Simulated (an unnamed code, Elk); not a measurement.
## Core levels of AlN

```
Al N
1.0
     0.00000    1.97800    1.97800
     1.97800    0.00000    1.97800
     1.97800    1.97800    0.00000
Al N
1 1
Direct
  0.00000 0.00000 0.00000
  0.50000 0.50000 0.50000
```

Atom numbers follow the list: Al1, N2.

The geometry is COD entry 1523095, unchecked; take it as a test cell.

These are results of Elk 11.2.3 with local patches, DFT, PBE, all-electron APW+lo, Dirac cores, scalar-relativistic bands, not measurements.

Settings: a Γ-centred 10×10×10 k mesh, Fermi–Dirac smearing of 0.0272 eV, R·Kmax = 8 on the mean sphere radius, lmax = 10, no spin polarisation; local orbitals for empty d or f shells were added to the species files; the unnamed code's LAPW agrees with Elk's plain run of this crystal within 0.15 eV in the gap (where the two part, Elk's levels and gaps are left out).

Levels are Kohn–Sham eigenvalues in eV below the valence-band top. Cores are solved by the Dirac equation on point nuclei, without Breit or QED terms; the bands are scalar-relativistic. These are initial-state values: measured binding energies are usually larger (except deep s levels of the heaviest atoms), while splittings and shifts carry over better.

Al1 (sphere radius 1.88 bohr, 10.85 e inside): 1s 1504.53, 2s 101.74
N2 (sphere radius 1.54 bohr, 5.98 e inside): 1s 374.29

Shifts from these values (positive: deeper below the valence-band top) under changes of the run:

| change | Al1 1s (eV) | Al1 2s (eV) | N2 1s (eV) |
| --- | --- | --- | --- |
| volume scaled by 0.94 | -0.27 | -0.18 | -0.17 |
| volume scaled by 0.98 | -0.09 | -0.06 | -0.05 |
| volume scaled by 1.01 | +0.04 | +0.03 | +0.03 |
| volume scaled by 1.04 | ? | +0.12 | +0.10 |
| volume scaled by 0.96 | ? | -0.12 | -0.11 |
| volume scaled by 0.99 | -0.04 | -0.03 | -0.03 |
| volume scaled by 1.02 | +0.09 | +0.06 | +0.05 |
| volume scaled by 1.06 | +0.26 | +0.18 | +0.15 |

(1) Give the missing entry: row "volume scaled by 1.04", column "Al1 1s (eV)".

(2) Give the missing entry: row "volume scaled by 0.96", column "Al1 1s (eV)".

Results:

(1) +0.17.

(2) -0.18.

Wall time with 2 atoms in the input: unnamed code, 7.7 s, on one thread of Arm Neoverse N1 or Arm Neoverse V2 (where recorded). Time covers all that its run computed. Some hosts were shared with other jobs. The unnamed code was a development build.
